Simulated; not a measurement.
# LaGa2: strain and displacement

```yaml
crystal:
  lattice:
    - [4.30920, 0.00000, 0.00000]
    - [-2.15460, 3.73188, 0.00000]
    - [0.00000, 0.00000, 4.42510]
  atoms:
    - { symbol: La, position: [0.00000, 0.00000, 0.00000] }
    - { symbol: Ga, position: [0.66667, 0.33333, 0.50000] }
    - { symbol: Ga, position: [0.33333, 0.66667, 0.50000] }
```

Atoms are numbered in the order listed.

The cell is a measured one (Crystallography Open Database entry 8101139); the temperature and pressure of the measurement aren't taken into account, and nothing was relaxed.

No spin–orbit coupling, which matters for the heavy atoms here.

Method: DFT, PBEsol, all-electron LAPW, scalar-relativistic.

Sampling and basis: a Γ-centred 11×11×9 k mesh, Fermi–Dirac smearing of 0.05 eV, basis error target 0.5 meV/atom, no spin polarisation.

The unchanged cell is at -1.87 GPa.

In a metal, stresses and small energies carry noise from the k mesh.

x, y and z are the Cartesian axes of the cell as listed; fractional coordinates follow a strain, and an engineering shear is twice the off-diagonal strain component.

Task: One change gave: energy change +5 meV/atom; stress change (xx, yy, zz, yz, xz, xy) 0.10, 0.09, 0.09, 1.11, 1.11, 1.30 GPa, compression positive; change of the force on Ga2 (-0.072, -0.004, 0.006) eV/Å. Which change was it?
A. equal xy, yz and zx engineering shear strains of +2 %
B. equal xy, yz and zx engineering shear strains of -1 %
C. equal xy, yz and zx engineering shear strains of +1 %
D. equal xy, yz and zx engineering shear strains of -2 %

Result: D. For equal xy, yz and zx engineering shear strains of -1 %: energy change +1 meV/atom; stress change (xx, yy, zz, yz, xz, xy) 0.02, 0.02, 0.02, 0.55, 0.55, 0.64 GPa, compression positive; change of the force on Ga3 (0.038, 0.001, -0.002) eV/Å. For equal xy, yz and zx engineering shear strains of +1 %: energy change +1 meV/atom; stress change (xx, yy, zz, yz, xz, xy) 0.02, 0.02, 0.02, -0.54, -0.54, -0.64 GPa, compression positive; change of the force on Ga2 (0.041, -0.001, 0.001) eV/Å. For equal xy, yz and zx engineering shear strains of +2 %: energy change +5 meV/atom; stress change (xx, yy, zz, yz, xz, xy) 0.10, 0.09, 0.09, -1.08, -1.08, -1.26 GPa, compression positive; change of the force on Ga2 (0.084, -0.004, 0.006) eV/Å.

Time and hardware: 5 timed runs behind this (inputs of 3 atoms) took 2.5 to 10 min of wall time each (median 10 min), on one thread of Arm Neoverse V1. Launch command: `dft run input.yaml --threads 1 --pin off --max-ram 4096MiB --backend cpu --events-out ev --progress --plain --runs-dir out`. The hosts were shared with other jobs. The program was a development build.
